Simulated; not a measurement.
# MgTe under changes of volume

One of the cells (26.386 Å³/atom); the others are scaled copies at fixed shape and fractional positions:

```
Te Mg
1.0
     4.21429    0.00000    0.00000
    -2.10715    3.64969    0.00000
     0.00000    0.00000    6.86211
Te Mg
2 2
Direct
  0.66667 0.33333 0.75000
  0.33333 0.66667 0.25000
  0.00000 0.00000 0.00000
  0.00000 0.00000 0.50000
```

The cell comes from a database or a generator and needn't be the stable form of this composition.

* Program: an electronic-structure code
* Functional: PBEsol
* Potentials or basis: built-in PAW
* Cutoff: 420 eV (not typed: the program's choice for these potentials)
* k mesh: 7 × 7 × 4
* Occupations: fermi-dirac, width 0.05 eV
* Spin: no spin polarisation

```csv
volume (Å³/atom),energy over the lowest point (meV/atom),pressure (GPa),gap on the mesh (eV)
24.803,5.99,2.1,1.05
25.331,1.15,0.9,1.06
25.859,0.00,-0.2,1.05
26.386,?,?,?
26.914,7.29,-2.0,1.05
27.442,15.10,-2.7,1.05
27.969,25.31,-3.4,1.04
```

**Question.** What does the run at 26.386 Å³/atom give?

**Answer.** Energy over the lowest point 2.15 meV/atom; pressure -1.1 GPa; gap on the mesh 1.05 eV.

Worked out: A Birch-Murnaghan fit of order 3 (a polynomial in V^(-2/3)) to the other rows has its minimum at 25.77 Å³/atom with B0 = V·E''(V) = 50 GPa and B' = 4.2 at fixed shape and positions, which overstates the stiffness. It gives 2.15 meV/atom at 26.386 Å³/atom, against the run's 2.15, and -dE/dV = -1.1 GPa, against -1.1. A straight line through the other rows of the gap, of slope -0.0883 eV per unit of ln V, gives 1.05 eV, against the run's 1.05.

Energies are extrapolated to zero smearing.

Caveats: odd divisions of the mesh miss points on the zone boundary, where band edges often lie, so the gap on the mesh can be too wide; spin-orbit coupling is left out, which moves the levels of the heavy elements; the PAW data sets come from PBE, with cores solved anew for the run's functional, which leaves a small shift of forces and pressure.

A mesh can miss the band edges.

Time and hardware: 7 timed runs behind this (PBEsol single point; inputs of 4 atoms) took 2.4 to 3.4 s of wall time each (median 2.5 s), on one thread of Intel Xeon at 2.3 GHz. Launch command: `dft run input.yaml --threads 1 --pin off --max-ram 3584MiB --backend cpu --events-out ev --progress --plain --runs-dir out`. The hosts were shared with other jobs. The program was a development build.
